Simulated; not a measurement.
**AlHO$_{2}$, a database entry at a rescaled volume**

```xyz
16
Lattice="4.4091 0.0000 0.0000 0.0000 9.4875 0.0000 0.0000 0.0000 2.8639" Properties=species:S:1:pos:R:3 pbc="T T T"
Al    0.1975    8.1289    0.7160
Al    4.2115    1.3586    2.1479
Al    2.4021    6.1024    2.1479
Al    2.0070    3.3851    0.7160
O     3.1260    1.8975    0.7160
O     1.2830    7.5900    2.1479
O     0.9215    2.8463    2.1479
O     3.4876    6.6413    0.7160
O     0.8818    0.5218    0.7160
O     3.5273    8.9657    2.1479
O     3.0864    4.2219    2.1479
O     1.3227    5.2656    0.7160
H     1.7195    0.9488    0.7160
H     2.6895    8.5388    2.1479
H     3.9241    3.7950    2.1479
H     0.4850    5.6925    0.7160
```

Level: r2SCAN, no spin polarisation; 500 eV; 6×3×9 Γ-centred mesh; fermi-dirac occupations (width 0.1 eV); the program, fixed geometry.

Q: Is it stable against the elements?

A: -2.47 eV an atom against the elements' usual phases (free molecules for gases, crystals otherwise, with no correction for O₂ or N₂), so it is bound against them; other compounds may still compete. Relaxing would lower it.

Q: Metal or insulator? Give the gap.

A: The gap on the k mesh is 6.43 eV; the mesh may miss the band edges, so the true gap of this level can be smaller.

Q: Which atom feels the largest force, and which way?

A: The largest is on O9 (and as large on other atoms): 3.00 eV/Å, components (-2.84, -0.96, 0.00). It makes 172° with the line to a nearest neighbour, H13 at 0.94 Å, pointing away from it.

Q: What is the character of the valence top and the conduction bottom?

A: Within 0.7 eV of the edges, the states project mainly on O p (97 %) below the gap and on O s (37 %), Al s (35 %) and H s (14 %) above it.

Origin: a database entry at a rescaled volume. Caveats: an odd or shifted mesh can miss the band edges, so this level's true gap may be smaller; forces this large suggest misplaced atoms in the database entry; atoms or cell far from equilibrium.

The run behind this (16 atoms in its input) took 2.8 min on one thread (processor not recorded). The program was a development build.
